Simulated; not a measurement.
RbTl3 (Fm-3m), one atom moved along a line

Level of theory: DFT r2SCAN, scalar-relativistic, plane waves, PAW. Cutoff 500 eV, Γ-centred 10×10×10 k-points, Gaussian smearing of 0.15 eV. Spin–orbit coupling is left out, which can shift energies with elements as heavy as these. No spin polarisation. Energies are free energies at this smearing, counted from the undisturbed cell; pressure is positive in compression.

Zero of the scan (relaxed at this level; it needn't be the usual structure):

```yaml
crystal:
  lattice:
    - [0.00000, 4.03885, 4.03885]
    - [4.03885, 0.00000, 4.03885]
    - [4.03885, 4.03885, 0.00000]
  atoms:
    - { symbol: Rb, position: [0.00000, 0.00000, 0.00000] }
    - { symbol: Tl, position: [0.25000, 0.25000, 0.25000] }
    - { symbol: Tl, position: [0.75000, 0.75000, 0.75000] }
    - { symbol: Tl, position: [0.50000, 0.50000, 0.50000] }
```

Atom 2 (Tl) is moved by x along the Cartesian unit vector (0.577, 0.577, 0.577); the cell and all other atoms stay fixed. The cell is metallic on the mesh throughout.

x (Å), ΔE (meV/cell) and a bar:
```
  -0.3000       78.8 ##############################
  -0.1800       25.8 ##########
   0.0000        0.0
   0.2400       35.9 ##############
```

Cost: 4 runs of about 4.1 core-minutes in all, on Arm Neoverse V2 (shared hosts).